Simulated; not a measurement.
## Sn2Pt: the effect of functional

Crystal: Sn2Pt.

```
CELL_PARAMETERS angstrom
0.00000 3.16908 3.16908
3.16908 0.00000 3.16908
3.16908 3.16908 0.00000
ATOMIC_POSITIONS crystal
Pt 0.00000 0.00000 0.00000
Sn 0.75000 0.75000 0.75000
Sn 0.25000 0.25000 0.25000
```

The cell isn't the ideal one: volume scaled by 0.96.

Alike in all runs:

* Program: an electronic-structure code
* Task: single point
* Potentials or basis: built-in PAW
* k mesh: 7 × 7 × 7
* Occupations: fermi-dirac, width 0.05 eV
* Spin: no spin polarisation

One run gave: pressure 4.2 GPa. Which functional did it use?
A. r2SCAN
B. PBEsol
C. LDA

C.

```csv
functional,cutoff,pressure (GPa)
LDA,420 eV (not typed: the program's choice for these potentials),4.2
PBEsol,420 eV (not typed: the program's choice for these potentials),7.0
r2SCAN,500 eV (not typed: the program's choice for these potentials),8.7
```

Caveats: the PAW data sets come from PBE, with cores solved anew for the run's functional, which leaves a small shift of forces and pressure.

Runs at the PBE level aren't shown here.

Wall-clock times with 3 atoms in the input: PBEsol single point, 1.1 s; LDA single point, 1.3 s; r2SCAN single point, 3.6 s. They ran on 2 threads of Arm Neoverse V2. This isn't a like-for-like benchmark. The hosts were shared with other jobs. The program was a development build.
